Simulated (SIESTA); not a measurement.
## BeSe: band structure with PBEsol

BeSe:

```
Se Be
1.0
     0.00000    2.53500    2.53500
     2.53500    0.00000    2.53500
     2.53500    2.53500    0.00000
Se Be
1 1
Direct
  0.75000 0.75000 0.75000
  0.00000 0.00000 0.00000
```

```
Program             : SIESTA 5.4.2
Task                : band structure
Functional          : PBEsol
Potentials or basis : PseudoDojo 0.4 standard (PBEsol files)
Basis               : DZP (energy shift 0.003 Ry; two zetas on semicore shells)
Grid cutoff         : 800 Ry
Energy shift        : 0.003 Ry
k mesh              : 9 × 9 × 9
Occupations         : fermi-dirac, width 0.05 eV
Spin                : no spin polarisation
```

- Pressure: 3.6 GPa
- Band gap on the k mesh: 2.72 eV, indirect (least direct gap 4.97 eV)
- Band gap along the path: 2.64 eV, indirect (least direct gap 4.95 eV)

Levels at the corners of the path, in eV from the valence-band top:
| point | band 7 | band 8 | band 9 | band 10 | band 11 | band 12 | band 13 | band 14 |
| --- | --- | --- | --- | --- | --- | --- | --- | --- |
| Γ | -14.13 | 0.00 | 0.00 | 0.00 | 4.97 | 5.17 | 5.17 | 5.17 |
| X | -12.20 | -5.39 | -2.94 | -2.94 | 2.64 | 4.59 | 12.52 | 12.52 |
| W | -12.15 | -4.66 | -4.14 | -3.64 | 6.66 | 7.63 | 8.09 | 8.90 |
| K | -12.22 | -4.94 | -4.40 | -2.46 | 3.91 | 7.53 | 10.46 | 11.19 |
| Γ | -14.13 | 0.00 | 0.00 | 0.00 | 4.97 | 5.17 | 5.17 | 5.17 |
| L | -12.69 | -6.09 | -1.20 | -1.20 | 4.76 | 6.29 | 6.29 | 11.01 |
| U | -12.22 | -4.94 | -4.40 | -2.46 | 3.91 | 7.53 | 10.46 | 11.19 |
| W | -12.15 | -4.66 | -4.14 | -3.64 | 6.66 | 7.63 | 8.09 | 8.90 |
| L | -12.69 | -6.09 | -1.20 | -1.20 | 4.76 | 6.29 | 6.29 | 11.01 |
| K | -12.22 | -4.94 | -4.40 | -2.46 | 3.91 | 7.53 | 10.46 | 11.19 |
| U | -12.22 | -4.94 | -4.40 | -2.46 | 3.91 | 7.53 | 10.46 | 11.19 |
| X | -12.20 | -5.39 | -2.94 | -2.94 | 2.64 | 4.59 | 12.52 | 12.52 |

Run time: 27 s on 1 thread of Arm Neoverse V2, with other jobs on the host, peak memory 0.24 GiB.

Caveat: short orbitals over semicore shells can move pressures by several GPa; the basis of atomic orbitals isn't converged, which shifts pressures, moduli and gaps. A hybrid or GW would open this gap; PBEsol tends to underestimate it.
